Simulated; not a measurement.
Protactinium, body-centred tetragonal: convergence with the k-point mesh

Computed with an electronic-structure code, r²SCAN, scalar-relativistic PAW, on the cell held at the measured volume (a = 3.949 Å, c = 3.199 Å (c/a = 0.810); spin not included). Errors count from a run at 500 eV on a Γ-centred 21×21×18 mesh with Fermi-Dirac smearing of 0.1 eV, extrapolated to zero width. Fixed here: cutoff 500 eV, Fermi-Dirac width 0.1 eV.

```json
{"k-mesh": "2×2×2", "E(σ→0) error (meV/atom)": "-2959.2", "P (GPa)": "-19.46", "SCF iterations": "9"}
{"k-mesh": "3×3×3", "E(σ→0) error (meV/atom)": "-81.1", "P (GPa)": "-16.85", "SCF iterations": "11"}
{"k-mesh": "5×5×4", "E(σ→0) error (meV/atom)": "114.1", "P (GPa)": "1.48", "SCF iterations": "10"}
{"k-mesh": "6×6×6", "E(σ→0) error (meV/atom)": "-111.1", "P (GPa)": "-1.77", "SCF iterations": "10"}
{"k-mesh": "8×8×7", "E(σ→0) error (meV/atom)": "19.4", "P (GPa)": "-2.15", "SCF iterations": "10"}
{"k-mesh": "13×13×12", "E(σ→0) error (meV/atom)": "1.8", "P (GPa)": "-1.72", "SCF iterations": "10"}
{"k-mesh": "18×18×16", "E(σ→0) error (meV/atom)": "-1.0", "P (GPa)": "-1.75", "SCF iterations": "10"}
```

**Question.** What does the run at 10×10×9 give (k-mesh)?

**Answer.** E(σ→0) error (meV/atom): -5.0; P (GPa): -1.56; SCF iterations: 10.

Within 5 meV/atom of the last row: from 10×10×9 on.

Cost: 9 timed runs behind this took 1.1 to 54 s of wall time each (median 4.5 s), on 2 threads of Intel Xeon Platinum 8488C (Sapphire Rapids). Launch command: `dft run input.yaml --threads 2 --pin off --max-ram 5120MiB --backend cpu --events-out ev --progress --plain --runs-dir out`. The hosts were shared, and the program was a development build.
